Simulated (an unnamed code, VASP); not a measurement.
# HBr: VASP beside the unnamed code

The input INCAR:

```
SYSTEM = HBr
PREC = Accurate
ENCUT = 520
EDIFF = 1E-7
ISMEAR = 0
SIGMA = 0.1
LREAL = .False.
LASPH = .True.
NELM = 80
ALGO = Normal
ISIF = 2
LWAVE = .False.
LCHARG = .False.
GGA = PE
NBANDS = 16
```

File KPOINTS:

```
Automatic mesh
0
Gamma
  4 4 4
  0 0 0
```

Contents of POSCAR:

```
HBr
1.0
    3.1623870254     -2.7432689509      0.0000000000
    3.1623870254      2.7432689509      0.0000000000
    0.0000000000      0.0000000000      5.8339933004
H Br
2 2
Direct
    0.9190000000      0.0810000000      0.8300000000
    0.0810000000      0.9190000000      0.3300000000
    0.7500000000      0.2500000000      0.0000000000
    0.2500000000      0.7500000000      0.5000000000
```

Input for the unnamed code:

```yaml
crystal:
  lattice:
    - [3.1623870254, -2.7432689509, 0.0]
    - [3.1623870254, 2.7432689509, 0.0]
    - [0.0, 0.0, 5.8339933004]
  atoms:
    - { symbol: H, position: [0.919, 0.081, 0.83] }
    - { symbol: H, position: [0.081, 0.919, 0.33] }
    - { symbol: Br, position: [0.75, 0.25, 0.0] }
    - { symbol: Br, position: [0.25, 0.75, 0.5] }
basis:
  ecutwfc: 420
kpoints:
  mp_grid: { grid: [4, 4, 4] }
hamiltonian:
  xc: pbe
scf:
  occupations: { method: gaussian, width: 0.1 }
output:
  forces: true
  stress: true
  eigenvalues: true
```

Alike in both runs: task single point; functional PBE; k mesh 4 × 4 × 4; occupations gaussian, width 0.1 eV; no spin polarisation.

|  | VASP | unnamed code |
| --- | --- | --- |
| version | VASP 6.6.1 | unnamed code |
| potentials or method | VASP PAW PBE potentials, release 64 (H, Br) | scalar-relativistic, plane waves, PAW |
| plane-wave cutoff (eV) | 520 | 420 |
| valence electrons in the cell | 16 | 16 |

VASP gave:

| Quantity | Value |
| --- | --- |
| gap on the k mesh at the Fermi level (eV) | 4.85 |
| least direct gap on the mesh (eV) | 4.85 |
| pressure (GPa) | 3.9 |
| largest component of the traceless stress (GPa) | 3.33 |
| rms of the force components (eV/Å) | 1.421 |

Which values does the unnamed code return?

gap on the k mesh at the Fermi level (eV): 4.85; least direct gap on the mesh (eV): 4.85; pressure (GPa): 3.9; largest component of the traceless stress (GPa): 3.30; rms of the force components (eV/Å): 1.409.

Atom by atom the forces differ by 0.012 eV/Å (rms over components).

Caveats: forces of over 1 eV/Å show positions far from the minimum, so gaps and moduli don't describe the material at rest.

How long it took:

- unnamed code: 2.5 s of wall time on 1 thread (processor not recorded), started by `dft run input.yaml --threads 1 --pin off --max-ram 1331MiB --backend cpu --events-out ev --progress --plain --runs-dir out`.

Each time is that of a single run on a host shared with other jobs, which can slow it. A run may also have computed things that aren't shown. The unnamed code was a development build.
